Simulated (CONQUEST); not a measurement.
## TaSe2 under changes of volume

One of the cells (23.469 Å³/atom); the others are scaled copies at fixed shape and fractional positions:

```
Ta Se
1.0
     3.50985    0.00000    0.00000
     0.00000    6.07923    0.00000
     0.00000    0.00000    6.59960
Ta Se
2 4
Direct
  0.00000 0.00000 0.00000
  0.50000 0.50000 0.00000
  0.00000 0.66667 0.75339
  0.50000 0.16667 0.75339
  0.00000 0.33333 0.24661
  0.50000 0.83333 0.24661
```

The cell is a database's computed one.

| Quantity | Value |
| --- | --- |
| Program | CONQUEST 1.3 |
| Functional | PBE |
| Potentials or basis | PseudoDojo NC PBE, SZP, grid of 36 × 60 × 64 points |
| k mesh | 8 × 5 × 4 |
| Occupations | fermi-dirac, width 0.05 eV |
| Spin | no spin polarisation |

| volume (Å³/atom) | energy over the lowest point (meV/atom) | pressure (GPa) | largest force (eV/Å) |
| --- | --- | --- | --- |
| 22.061 | 74.34 | 11.6 | 1.896 |
| 22.531 | 44.48 | 8.8 | 1.510 |
| 23.000 | 22.91 | 6.0 | 1.166 |
| 23.469 | 8.88 | 3.6 | 0.844 |
| 23.939 | 1.51 | 1.5 | 0.525 |
| 24.408 | 0.00 | -0.5 | 0.247 |
| 24.878 | ? | ? | ? |

**Question.** What does the run at 24.878 Å³/atom give?

**Answer.** Energy over the lowest point 4.29 meV/atom; pressure -2.3 GPa; largest force 0.017 eV/Å.

Worked out: A Birch-Murnaghan fit of order 3 (a polynomial in V^(-2/3)) to the other rows has its minimum at 24.30 Å³/atom with B0 = V·E''(V) = 96 GPa and B' = 4.8 at fixed shape and positions, which overstates the stiffness. It gives 3.86 meV/atom at 24.878 Å³/atom, against the run's 4.29, and -dE/dV = -2.2 GPa, against -2.3.

Energies are extrapolated to zero smearing.

Caveats: the atomic basis is small; this functional lacks dispersion, which binds the layers, so the pressure and a relaxed spacing across them are unreliable; the basis of atomic orbitals isn't converged, which shifts pressures, moduli and gaps; forces of over 1 eV/Å show positions far from the minimum, so gaps and moduli don't describe the material at rest (some runs).

Run times: 7 timed runs behind this (PBE equation of state) needed 36 to 49 s of wall time each (median 40 s), on one thread of AMD EPYC 9R45 (Zen 5). Launch command: `OMP_NUM_THREADS=1 Conquest`. The hosts were shared with other jobs, which can slow a run.
